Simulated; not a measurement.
## Sensitivity of the gradients in CdS with Na replacing Cd to the input

This input was run with an electronic-structure code:

```yaml
crystal:
  lattice:
    - [0.0, 8.7495, 8.7495]
    - [8.7495, 0.0, 8.7495]
    - [8.7495, 8.7495, 0.0]
  atoms:
    - { symbol: Na, position: [0.0, 0.0, 0.0] }
    - { symbol: Cd, position: [0.0, 0.0, 0.3333333333] }
    - { symbol: Cd, position: [0.0, 0.0, 0.6666666667] }
    - { symbol: Cd, position: [0.0, 0.3333333333, 0.0] }
    - { symbol: Cd, position: [0.0, 0.3333333333, 0.3333333333] }
    - { symbol: Cd, position: [0.0, 0.3333333333, 0.6666666667] }
    - { symbol: Cd, position: [0.0, 0.6666666667, 0.0] }
    - { symbol: Cd, position: [0.0, 0.6666666667, 0.3333333333] }
    - { symbol: Cd, position: [0.0, 0.6666666667, 0.6666666667] }
    - { symbol: Cd, position: [0.3333333333, 0.0, 0.0] }
    - { symbol: Cd, position: [0.3333333333, 0.0, 0.3333333333] }
    - { symbol: Cd, position: [0.3333333333, 0.0, 0.6666666667] }
    - { symbol: Cd, position: [0.3333333333, 0.3333333333, 0.0] }
    - { symbol: Cd, position: [0.3333333333, 0.3333333333, 0.3333333333] }
    - { symbol: Cd, position: [0.3333333333, 0.3333333333, 0.6666666667] }
    - { symbol: Cd, position: [0.3333333333, 0.6666666667, 0.0] }
    - { symbol: Cd, position: [0.3333333333, 0.6666666667, 0.3333333333] }
    - { symbol: Cd, position: [0.3333333333, 0.6666666667, 0.6666666667] }
    - { symbol: Cd, position: [0.6666666667, 0.0, 0.0] }
    - { symbol: Cd, position: [0.6666666667, 0.0, 0.3333333333] }
    - { symbol: Cd, position: [0.6666666667, 0.0, 0.6666666667] }
    - { symbol: Cd, position: [0.6666666667, 0.3333333333, 0.0] }
    - { symbol: Cd, position: [0.6666666667, 0.3333333333, 0.3333333333] }
    - { symbol: Cd, position: [0.6666666667, 0.3333333333, 0.6666666667] }
    - { symbol: Cd, position: [0.6666666667, 0.6666666667, 0.0] }
    - { symbol: Cd, position: [0.6666666667, 0.6666666667, 0.3333333333] }
    - { symbol: Cd, position: [0.6666666667, 0.6666666667, 0.6666666667] }
    - { symbol: S, position: [0.0833333333, 0.0833333333, 0.0833333333] }
    - { symbol: S, position: [0.0833333333, 0.0833333333, 0.4166666667] }
    - { symbol: S, position: [0.0833333333, 0.0833333333, 0.75] }
    - { symbol: S, position: [0.0833333333, 0.4166666667, 0.0833333333] }
    - { symbol: S, position: [0.0833333333, 0.4166666667, 0.4166666667] }
    - { symbol: S, position: [0.0833333333, 0.4166666667, 0.75] }
    - { symbol: S, position: [0.0833333333, 0.75, 0.0833333333] }
    - { symbol: S, position: [0.0833333333, 0.75, 0.4166666667] }
    - { symbol: S, position: [0.0833333333, 0.75, 0.75] }
    - { symbol: S, position: [0.4166666667, 0.0833333333, 0.0833333333] }
    - { symbol: S, position: [0.4166666667, 0.0833333333, 0.4166666667] }
    - { symbol: S, position: [0.4166666667, 0.0833333333, 0.75] }
    - { symbol: S, position: [0.4166666667, 0.4166666667, 0.0833333333] }
    - { symbol: S, position: [0.4166666667, 0.4166666667, 0.4166666667] }
    - { symbol: S, position: [0.4166666667, 0.4166666667, 0.75] }
    - { symbol: S, position: [0.4166666667, 0.75, 0.0833333333] }
    - { symbol: S, position: [0.4166666667, 0.75, 0.4166666667] }
    - { symbol: S, position: [0.4166666667, 0.75, 0.75] }
    - { symbol: S, position: [0.75, 0.0833333333, 0.0833333333] }
    - { symbol: S, position: [0.75, 0.0833333333, 0.4166666667] }
    - { symbol: S, position: [0.75, 0.0833333333, 0.75] }
    - { symbol: S, position: [0.75, 0.4166666667, 0.0833333333] }
    - { symbol: S, position: [0.75, 0.4166666667, 0.4166666667] }
    - { symbol: S, position: [0.75, 0.4166666667, 0.75] }
    - { symbol: S, position: [0.75, 0.75, 0.0833333333] }
    - { symbol: S, position: [0.75, 0.75, 0.4166666667] }
    - { symbol: S, position: [0.75, 0.75, 0.75] }
total_charge: -1
kpoints:
  mp_grid: { grid: [2, 2, 2], shift: [0.5, 0.5, 0.5] }
scf:
  occupations: { method: fermi_dirac, width: 0.01 }
  lower_state_search: standard
hamiltonian:
  xc: pbe
  pseudopotentials: { kind: paw }
output:
  forces: true
  stress: true
  populations: true
  efg:
    quadrupole_moments_barn: { Na: 0.104, S: -0.0694 }
    contact_densities: true
```

It converged. Of its output the block on the nuclei alone is shown, without the SCF iterations, energies, forces and stress (one atom of each set, the first 14 sets):

```
--- PAW observables at the nuclei: V_zz in 10²¹ V/m², potentials from the cell's mean, atoms counted from 1 ---
  atom   1  Na V_zz =    +0.002974   η = 0.0000   by run symmetry: allowed   C_q = +0.0075 MHz
            electrostatic potential = -981.273451 V   contact ρ = 5905.824221 e/Å³
  atom   2  Cd V_zz =    -1.796321   η = 0.3968   by run symmetry: allowed
            electrostatic potential = -7704.043378 V   contact ρ = 1035903.413455 e/Å³
  atom   3  Cd V_zz =    -1.724491   η = 0.4465   by run symmetry: allowed
            electrostatic potential = -7704.042772 V   contact ρ = 1035903.430400 e/Å³
  atom   5  Cd V_zz =    +0.415204   η = 0.1386   by run symmetry: allowed
            electrostatic potential = -7703.880175 V   contact ρ = 1035903.016088 e/Å³
  atom   6  Cd V_zz =    -1.784041   η = 0.4477   by run symmetry: allowed
            electrostatic potential = -7704.042699 V   contact ρ = 1035903.430920 e/Å³
  atom   9  Cd V_zz =    +0.312791   η = 0.1881   by run symmetry: allowed
            electrostatic potential = -7703.871534 V   contact ρ = 1035903.565072 e/Å³
  atom  14  Cd V_zz =    +0.464304   η = 0.0000   by run symmetry: allowed
            electrostatic potential = -7703.879618 V   contact ρ = 1035903.007869 e/Å³
  atom  15  Cd V_zz =    -0.279416   η = 0.8028   by run symmetry: allowed
            electrostatic potential = -7703.826149 V   contact ρ = 1035903.165258 e/Å³
  atom  18  Cd V_zz =    -0.240677   η = 0.7174   by run symmetry: allowed
            electrostatic potential = -7703.826040 V   contact ρ = 1035903.169327 e/Å³
  atom  27  Cd V_zz =    +0.363796   η = 0.0000   by run symmetry: allowed
            electrostatic potential = -7703.871070 V   contact ρ = 1035903.552624 e/Å³
  atom  28  S  V_zz =    -8.228257   η = 0.0000   by run symmetry: allowed   C_q = +13.8077 MHz
            electrostatic potential = -1634.178163 V   contact ρ = 19766.320516 e/Å³
  atom  29  S  V_zz =    -1.018184   η = 0.2088   by run symmetry: allowed   C_q = +1.7086 MHz
            electrostatic potential = -1633.465605 V   contact ρ = 19766.466701 e/Å³
  atom  30  S  V_zz =    -8.341306   η = 0.0159   by run symmetry: allowed   C_q = +13.9974 MHz
            electrostatic potential = -1634.175474 V   contact ρ = 19766.335245 e/Å³
  atom  32  S  V_zz =    -1.086749   η = 0.3099   by run symmetry: allowed   C_q = +1.8237 MHz
            electrostatic potential = -1633.464115 V   contact ρ = 19766.472316 e/Å³
```

(1) Can these gradients be trusted, and how do they compare with a run on standard settings?

## Answers

(1) As results of these settings, within the limits told below. Against the standard input the change is `kpoints.mp_grid.shift`: not typed → [0.5, 0.5, 0.5]; `scf.lower_state_search`: not typed → standard. A site carries the number of its first atom; V_zz in 10²¹ V/m².

```tsv
site	V_zz standard	η standard	V_zz here	η here
Na	0.00	–	<0.005	–
Cd2	-1.77	0.43	-1.80	0.40
Cd3	-1.77	0.43	-1.72	0.45
Cd9	0.33	0.00	0.31	0.19
S28	-8.29	0.00	-8.23	0.00
S30	-8.29	0.00	-8.34	0.02
S33	0.52	0.14	0.48	0.27
S36	0.52	0.14	0.51	0.35
S45	0.52	0.14	0.61	0.13
S41	-0.053	0.00	0.042	0.00
S42	-0.053	0.00	0.12	0.64
S54	0.00	–	0.095	0.00
```

The largest change of V_zz along a kept axis is on S41, from -0.053 to 0.042. In per cent, |V_zz| changes by -3 to +1 on Cd, -8 to +17 on S (all sites that start above 0.5). Where |V_zz| stays above 0.1 and the axes keep their order, η moves most on S36, from 0.14 to 0.35. V_zz changes sign on S41 (same axis). On S42 the largest principal value lies along another axis in the second run, so the two V_zz can't be compared directly. The table leaves out 8 of the 20 sites, with |V_zz| up to 1.79; their tensors move by 0.10 at most along any direction. The statements above cover all sites. Symmetry makes η zero on Cd9, S30, S42; the changed mesh lacks the crystal's symmetry, and the η that it gives there is an artefact. SCF iterations: 8 and 8. New warnings: symmetry narrowed by mesh.

On the reference run: The defect repeats with the cell of 54 atoms, so it feels its images: sites between two images don't show the values beside a lone defect, and zeros or small values of η there can come from the images' arrangement. A uniform background compensates the cell's charge. Without spin–orbit coupling (the program notes it for Cd) the gradients can shift by some per cent, and by up to a factor of two, as the program warns. The neighbours have not yet relaxed around the defect (largest force 0.60 eV/Å), so a real crystal will differ.

Time and hardware: of two timed runs behind this (inputs of 54 atoms), the shorter took 56 s of wall time and the longer 79 s, on 4 threads of Arm Neoverse V2. Launch command: `dft run input.yaml --threads 4 --pin off --max-ram 8192MiB --backend cpu --events-out ev --progress --plain --runs-dir out`. The hosts were shared, so the times are rough. The program was a development build.
